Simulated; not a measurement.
Input, command and steps of a relaxation.

```yaml
crystal:
  lattice:
    - [2.7666129631, 0.0, 0.0]
    - [-1.3833064815, 2.3959571085, 0.0]
    - [0.0, 0.0, 4.2288803628]
  atoms:
    - { symbol: Li, position: [0.0, 0.0, 0.5] }
    - { symbol: Pt, position: [0.6666666667, 0.3333333333, 0.0] }
basis:
  ecutwfc: 500
kpoints:
  mp_grid: { grid: [18, 18, 10] }
hamiltonian:
  xc: r2scan
scf:
  occupations: { method: gaussian, width: 0.1 }
output:
  forces: true
  stress: true
  eigenvalues: true
relax:
  adjacent_minimum: "off"
  f_tol: 0.01
  max_steps: 30
  cell: { stress_tol: 0.1, fix: [volume] }
```

```bash
dft run input.yaml --threads 1 --pin off --max-ram 2560MiB --backend cpu --events-out ev --progress --plain --runs-dir out
```

These are results of DFT r2SCAN, scalar-relativistic, plane waves, PAW, not measurements.

The volume is held at 1.03 times that of the relaxed cell.

Of 4 frames 3 are shown, positions in Å and forces in eV/Å; the SCF threshold varies from step to step. Steps run on the plane waves of an earlier cell, with a Pulay correction in the pressure. The basis is chosen afresh for the last frame, the zero of the energies, and at times for earlier ones too; energy and pressure step there, also at an unchanged geometry.

```xyz
2
Lattice="2.7666 0.0000 0.0000 -1.3833 2.3960 0.0000 0.0000 0.0000 4.2289" Properties=species:S:1:pos:R:3:forces:R:3 pbc="T T T" step=1 free_energy_over_end_meV_per_atom=0.55 pressure_GPa=-3.65
Li    0.0000    0.0000    2.1144    0.0000    0.0000    0.0000
Pt    1.3833    0.7987    0.0000    0.0000    0.0000    0.0000
2
Lattice="2.7542 0.0000 0.0000 -1.3771 2.3852 0.0000 0.0000 0.0000 4.2670" Properties=species:S:1:pos:R:3:forces:R:3 pbc="T T T" step=2 free_energy_over_end_meV_per_atom=0.05 pressure_GPa=-3.13
Li    0.0000    0.0000    2.1335    0.0000    0.0000    0.0000
Pt    1.3771    0.7951    0.0000    0.0000    0.0000    0.0000
2
Lattice="2.7572 0.0000 0.0000 -1.3786 2.3878 0.0000 0.0000 0.0000 4.2579" Properties=species:S:1:pos:R:3:forces:R:3 pbc="T T T" step=4 free_energy_over_end_meV_per_atom=0.00 pressure_GPa=-3.26
Li    0.0000    0.0000    2.1289    0.0000    0.0000    0.0000
Pt    1.3786    0.7959    0.0000    0.0000    0.0000    0.0000
```

Time: 2.5 min on 1 thread of Arm Neoverse N1, on a shared host, peak memory 0.51 GiB.

Spin–orbit coupling is left out, which can shift energies with elements as heavy as these.